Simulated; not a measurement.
Input of a run:

Contents of input.yaml:

```yaml
crystal:
  lattice:
    - [3.639, 0.0, 0.0]
    - [-1.8195, 3.1514664444, 0.0]
    - [0.0, 0.0, 5.868]
  atoms:
    - { symbol: Sn, position: [0.0, 0.0, 0.0] }
    - { symbol: S, position: [0.6666666667, 0.3333333333, 0.75] }
    - { symbol: S, position: [0.3333333333, 0.6666666667, 0.25] }
hamiltonian:
  xc: pbe
  pseudopotentials: { kind: paw }
kpoints:
  mp_grid: { grid: [8, 8, 5] }
scf:
  occupations: { method: gaussian, width: 0.011 }
output:
  forces: true
  stress: true
  eigenvalues: true
```

Potentials or basis: built-in PAW.

Run with:

```bash
$ dft run input.yaml --threads 2 --pin off --max-ram 5632MiB --backend cpu --events-out ev --progress --plain --runs-dir out
```

Task: What does it give for the band gap on the k mesh?

Result: 1.46 eV, indirect (least direct gap 1.95 eV).

Task: What does it give for the pressure?

Result: 4.3 GPa.

Task: What does it give for the largest force?

Result: 0.248 eV/Å.

Forces on the atoms (eV/Å):
```
Sn   0.000  0.000  0.000
S    0.000  0.000 -0.248
S    0.000  0.000  0.248
```

Caveat: odd divisions of the mesh miss points on the zone boundary, where band edges often lie, so the gap on the mesh can be too wide; spin-orbit coupling is left out, which moves the levels of the heavy elements; this functional lacks dispersion, which binds the layers, so the pressure and a relaxed spacing across them are unreliable. A k mesh can miss the band edges.

Timing: the PBE single point behind this (3 atoms in its input) took 4.2 s of wall time on 2 threads of Intel Xeon at 2.5 GHz (Skylake/Cascade Lake), with a peak memory of 0.37 GiB. The host was shared, and the program was a development build.
